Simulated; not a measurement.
# CsCuO: the band gap up the ladder of functionals

An exercise on one series of results from a longer session: the logs are not shown, and one member is left open.

Code: an electronic-structure code. PAW datasets, plane waves. (Simulation; spin polarisation is off.)

### The structure to begin with

The cell was relaxed beforehand with r2SCAN.

Space group Cmcm (No. 63), orthorhombic; conventional cell a = 5.962 Å, b = 10.532 Å, c = 4.989 Å, 26.11 Å³ an atom. Around Cs lie 4 O at 3.05–3.18 Å; around Cu lie 2 O at 1.82 Å; around O lie 2 Cu at 1.82 Å.

The structure in full:

```
CELL_PARAMETERS angstrom
4.98931 0.00000 0.00000
0.00000 5.26612 2.98101
0.00000 -5.26612 2.98101
ATOMIC_POSITIONS crystal
Cs 0.25000 0.31526 0.68941
Cs 0.75000 0.68941 0.31526
Cu 0.00000 0.00233 0.00233
Cu 0.50000 0.00233 0.00233
O 0.25000 0.87714 0.12752
O 0.75000 0.12752 0.87714
```

The first run:

input.yaml reads:

```yaml
crystal:
  lattice:
    - [4.9893138422, 0.0, 0.0]
    - [0.0, 5.2661153864, 2.9810057035]
    - [0.0, -5.2661153864, 2.9810057035]
  atoms:
    - { symbol: Cs, position: [0.25, 0.3152603023, 0.6894056789] }
    - { symbol: Cs, position: [0.75, 0.6894056789, 0.3152603023] }
    - { symbol: Cu, position: [0.0, 0.0023333788, 0.0023333788] }
    - { symbol: Cu, position: [0.5, 0.0023333788, 0.0023333788] }
    - { symbol: O, position: [0.25, 0.8771443436, 0.1275229177] }
    - { symbol: O, position: [0.75, 0.1275229177, 0.8771443436] }
kpoints:
  mp_grid: { grid: [6, 6, 6] }
  band_path:
    path:
      - [[0.0, 0.0, 0.0], [0.0, 0.5, -0.5], [0.0, 0.6698903413639, -0.3301096586361]]
      - [[0.0, 0.3301096586361, 0.3301096586361], [0.0, 0.0, 0.0], [-0.5, 0.0, 0.0], [-0.5, 0.3301096586361, 0.3301096586361]]
      - [[-0.5, 0.6698903413639, -0.3301096586361], [-0.5, 0.5, -0.5], [0.0, 0.5, -0.5]]
      - [[0.0, 0.0, 0.0], [0.0, 0.5, -2.545517930884e-17], [-0.5, 0.5, -2.545517930884e-17], [-0.5, 0.0, 0.0], [-0.5, 0.5, -0.5]]
    npoints: 10
hamiltonian:
  xc: pbe
scf:
  occupations: { method: fermi_dirac, width: 0.02 }
  n_extra_bands: 5
output:
  forces: true
  stress: true
  eigenvalues: true
```

Started as:

```
$ dft run input.yaml --threads 2 --pin off --max-ram 20275MiB --backend cpu --events-out ev --progress --plain --runs-dir out
```

Steps of the session up to this table: Band structure with PBE; r2SCAN; HSE06; PBE+SOC; PBE0 at the same geometry; Single point with LDA; DDH-PBE0 at the same geometry; Hartree-Fock.

One table of the session follows, with a row left open; its other results are not shown here.

| level | gap (eV) |
| --- | --- |
| PBE | 1.11 |
| r2SCAN | 1.30 |
| HSE06 | ? |
| PBE+SOC | 1.11 |
| PBE0 | 2.97 |
| LDA | 1.02 |
| DDH-PBE0 | 2.95 |
| Hartree-Fock | 8.88 |

Q: Estimate the row for HSE06 from the others.

**Answer.** gap (eV): 2.25. In the column «gap (eV)» it lies between r2SCAN (1.30) and DDH-PBE0 (2.95).

Meshes: PBE 6×6×6, r2SCAN 6×6×6, HSE06 4×4×4, PBE+SOC 6×6×6, PBE0 4×4×4, LDA 6×6×6, DDH-PBE0 4×4×4, Hartree-Fock 4×4×4

What this shows: LDA gives the least gap, 1.02 eV, and Hartree-Fock the largest, 8.88 eV. Against HSE06, PBE is short by 1.14 eV, at 49 % of it, and r2SCAN 58 %. PBE0 lies 0.72 eV above HSE06, which differs from it by screening the long-range exchange.

To keep in mind: Warnings in the runs' records: structure snapped to symmetry, stress exchange threshold loose, stress scf threshold loose.

Time and hardware: 8 timed runs behind this (inputs of 6 atoms) took 7.2 s to 4.6 min of wall time each (median 59 s), on 2 threads of AMD EPYC 7R13 (Zen 3), plus one NVIDIA H100 GPU for 5 of the runs. Of these: LDA single point, 7.2 s on 2 threads; PBE band structure, 11 s on 2 threads; r2SCAN single point, 16 s on 2 threads; HSE06 single point, 79 s on one NVIDIA H100 GPU, with 2 threads; PBE0 single point, 1.9 min on one NVIDIA H100 GPU, with 2 threads. The times give a sense of scale, and aren't a controlled comparison. The hosts were shared, so the times are rough. The program was a development build.
